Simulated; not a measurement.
Runs of the program on LaS. The structure is cubic, space group Fm-3m (No. 225). Conventional cell: a = 5.854 Å, b = 5.854 Å, c = 5.854 Å, α = 90.00°, β = 90.00°, γ = 90.00°. Around La (site symmetry m-3m) lie 6 S at 2.93 Å. S (site symmetry m-3m) is surrounded by 6 La at 2.93 Å.

```csv
task,level,spin,U,hubbard projectors,double counting,points for each segment of the path,gap on the mesh (eV),pressure (GPa)
projected density of states,r2SCAN+U,off,La f U = 5 eV,ortho-atomic (the default),fll (the default),-,none,3.0
projected density of states,r2SCAN+U,off,La f U = 6 eV,ortho-atomic (the default),fll (the default),-,none,3.3
projected density of states,r2SCAN,off,-,-,-,-,none,1.6
projected density of states,r2SCAN+U,off,La f U = 4 eV,ortho-atomic (the default),fll (the default),-,none,(a)
band structure,r2SCAN,off,-,-,-,14,none,1.6
band structure,r2SCAN,"SOC, no magnetisation",-,-,-,14,none,1.6
projected density of states,r2SCAN+U,off,La f U = 8 eV,ortho-atomic (the default),fll (the default),-,none,3.8
projected density of states,r2SCAN+U,off,La f U = 1 eV,ortho-atomic (the default),fll (the default),-,none,1.8
projected density of states,r2SCAN+U,off,La f U = 2 eV,ortho-atomic (the default),fll (the default),-,none,2.1
projected density of states,r2SCAN+U,off,La f U = 3 eV,ortho-atomic (the default),fll (the default),-,none,(b)
```

Alike in all rows: potentials or basis built-in PAW; cell as given; k mesh 8 × 8 × 8; cutoff (eV) 500; smearing fermi-dirac 0.05 eV.

Question: Fill in the values left out.

Answer: (a) 2.7; (b) 2.4.

Caveats: the magnetic or orbital state may not be the lowest; the PAW data sets come from PBE, with cores solved anew for the run's functional, which leaves a small shift of forces and pressure; the density of states is complete only up to the lowest level of the last band computed (some runs); U without spin polarisation on a metal has little footing (some runs); spin-orbit coupling is left out, which moves the levels of the heavy elements (some runs).

A k mesh can miss the band edges, and rows without SOC leave out spin-orbit coupling on La.

A gap of «none» marks a metal or a gap under the smearing width.

Cost: 10 timed runs behind this (inputs of 2 atoms) took 4.1 to 33 s of wall time each (median 5.2 s), on 2 threads of Arm Neoverse V1. For example: r2SCAN band structure, 5.8 s; r2SCAN band structure with spin-orbit coupling, 33 s. Launch command: `dft run input.yaml --threads 2 --pin off --max-ram 5632MiB --backend cpu --events-out ev --progress --plain --runs-dir out`. This isn't a like-for-like benchmark. The hosts were shared, and the program was a development build.
